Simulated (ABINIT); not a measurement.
Set up this calculation in ABINIT 10.8.3 (patched build), as the native input.

* Task: band structure
* Functional: LDA
* Potentials or basis: JTH PAW LDA v2.0
* Cutoff: 626 eV
* k mesh: 7 × 7 × 5
* Occupations: fermi-dirac, width 0.05 eV
* Spin: no spin polarisation
* Fine-grid cutoff: 1224.51 eV

Crystal: Nb2O5.

```
Nb O
1.0
     3.09110   -2.62631    0.00000
     3.09110    2.62631    0.00000
    -2.80016    0.00000    5.13074
Nb O
2 5
Direct
  0.15030 0.22909 0.29506
  0.77091 0.84970 0.70494
  0.36268 0.79107 0.35373
  0.76211 0.88408 0.03605
  0.11592 0.23789 0.96395
  0.20893 0.63732 0.64627
  0.71714 0.28286 0.50000
```

The cell comes from a database or a generator and needn't be the stable form of this composition.

These files were run (other wordings do the same):

run.abi

```
# Datasets: ground state, then fixed potential
ndtset 2

# Pseudopotentials
pp_dirpath "./"
pseudos "Nb.LDA_PW-JTH.xml, O.LDA_PW-JTH.xml"

# Structure
acell 3*1.0
rprim
     5.8413362033    -4.9629990595     0.0000000000
     5.8413362033     4.9629990595     0.0000000000
    -5.2915336154     0.0000000000     9.6956990858
ntypat 2
znucl 41 8
natom 7
typat 1 1 2 2 2 2 2
xred
     0.1503020000     0.2290920000     0.2950590000
     0.7709080000     0.8496980000     0.7049410000
     0.3626840000     0.7910660000     0.3537340000
     0.7621140000     0.8840800000     0.0360490000
     0.1159200000     0.2378860000     0.9639510000
     0.2089340000     0.6373160000     0.6462660000
     0.7171400000     0.2828600000     0.5000000000
chkprim 0
chksymtnons 0
tolsym 1.0e-6

# Plane-wave basis
ecut 23.0
pawecutdg 45.0

# Exchange and correlation
ixc 7

# Bands and occupations
occopt 3
tsmear 0.00183747

# SCF cycle
nstep 100

# Output
iomode 3
prtwf 0
prteig 0
prtebands 0
enunit 1
prtden1 1

# Dataset 1
kptopt1 1
ngkpt1 7 7 5
nshiftk1 1
shiftk1 0.0 0.0 0.0
nband1 34
tolvrs1 1.0e-9

# Dataset 2: bands along X-G-Y
iscf2 -2
getden2 1
nband2 40
nbdbuf2 4
tolwfr2 1.0e-11
kptopt2 -2
ndivsm2 8
prteig2 1
kptbounds2
     0.0000000000    -0.5000000000     0.5000000000
     0.0000000000     0.0000000000     0.0000000000
    -0.5000000000     0.0000000000     0.0000000000
```

Potentials or basis: JTH PAW LDA v2.0.

Launch:

```console
$ abinit run.abi > log 2>&1
```

Results of the run:

| Item | Value |
| --- | --- |
| Pressure | -17.3 GPa |
| Largest force | 1.153 eV/Å |
| Band gap on the k mesh | 1.86 eV, indirect (least direct gap 2.35 eV) |
| Band gap along the path | 1.81 eV, indirect (least direct gap 2.47 eV) |

Caveat: forces of over 1 eV/Å show positions far from the minimum, so gaps and moduli don't describe the material at rest; the atomic spheres overlap.

Wall time 8 min on 1 thread of Arm Neoverse V1 (shared host), peak memory 0.28 GiB.
